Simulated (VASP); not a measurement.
A calculation with VASP 6.6.1 of GeP (native input, structure from a POSCAR):

File INCAR:

```
SYSTEM = GeP
PREC     = Accurate       ! precision mode
ENCUT    = 520            ! plane-wave cutoff, eV
EDIFF    = 1E-7           ! SCF threshold, eV
ISMEAR   = 0              ! smearing method
SIGMA    = 0.05           ! smearing width, eV
LREAL    = .FALSE.        ! projectors in reciprocal space
LASPH    = .TRUE.         ! aspherical terms in the spheres
NELM     = 80             ! most SCF steps
ALGO     = Normal         ! electronic algorithm
ISIF     = 2              ! what is computed and relaxed
LWAVE    = .FALSE.        ! write WAVECAR
LCHARG   = .FALSE.        ! write CHGCAR
NBANDS   = 16             ! bands
```

File KPOINTS:

```
Automatic mesh
0
G
  11 11 11
  0 0 0
```

Contents of POSCAR:

```
GeP
1.0
   -1.7667865330      1.7667865330      2.8588954017
    1.7667865330     -1.7667865330      2.8588954017
    1.7667865330      1.7667865330     -2.8588954017
Ge P
1 1
Cartesian
    0.0000000000      0.0000000000      0.0301594024
    0.0000000000      0.0000000000      2.4113429884
```

Potentials or basis: VASP PAW LDA potentials, release 64 (Ge_d, P).

Launch:

```bash
$ cat potpaw_LDA.64/Ge_d/POTCAR potpaw_LDA.64/P/POTCAR > POTCAR
$ mpirun -np 1 vasp_std > vasp.out
```

The cell comes from a database or a generator and needn't be the stable form of this composition.

Problem. Write the same calculation in another form: ASE script, structure typed inline.

Solution. As run:

File run.py:

```python
from ase import Atoms
from ase.calculators.vasp import Vasp
from ase.dft.bandgap import bandgap

atoms = Atoms(
    ['Ge', 'P'],
    cell=[[-1.766786533, 1.766786533, 2.8588954017], [1.766786533, -1.766786533, 2.8588954017], [1.766786533, 1.766786533, -2.8588954017]],
    scaled_positions=[[0.00527466, 0.00527466, 0.0], [0.42172634, 0.42172634, 0.0]],
    pbc=True,
)
calc = Vasp(
    directory='calc',
    xc='lda',
    pp='LDA',
    setups='recommended',
    prec='Accurate',
    encut=520,
    ediff=1e-06,
    ismear=0,
    sigma=0.05,
    lreal=False,
    lasph=True,
    nelm=80,
    algo='Fast',
    isif=2,
    lwave=False,
    lcharg=False,
    kpts=[11, 11, 11],
    gamma=True,
)
atoms.calc = calc

print('energy (eV):', atoms.get_potential_energy())
print('free energy (eV):', atoms.get_potential_energy(force_consistent=True))
print('forces (eV/A):')
print(atoms.get_forces())
print('stress (eV/A^3, Voigt):', atoms.get_stress())
print('Fermi level (eV):', calc.get_fermi_level())
gap, top, bottom = bandgap(calc)
print('band gap (eV):', gap, 'from (spin, k, band)', top, 'to', bottom)
```

Potentials or basis: VASP PAW LDA potentials, release 64 (Ge_d, P).

The run is started by

```bash
$ python run.py
```

Both were run:

|  | native input, structure from a POSCAR | ASE script, structure typed inline |
| --- | --- | --- |
| Pressure | -2.8 GPa | -2.8 GPa |
| Largest force | 0.100 eV/Å | 0.100 eV/Å |
| Band gap on the k mesh | none (metal or under the smearing width) | none (metal or under the smearing width) |

Keys that steer only the numerical path or the files written may differ.

Of two timed runs behind this (LDA single point; inputs of 2 atoms), the shorter needed 40 s of wall time and the longer 43 s, on one MPI rank of Intel Xeon Platinum 8488C (Sapphire Rapids). The hosts were shared with other jobs.
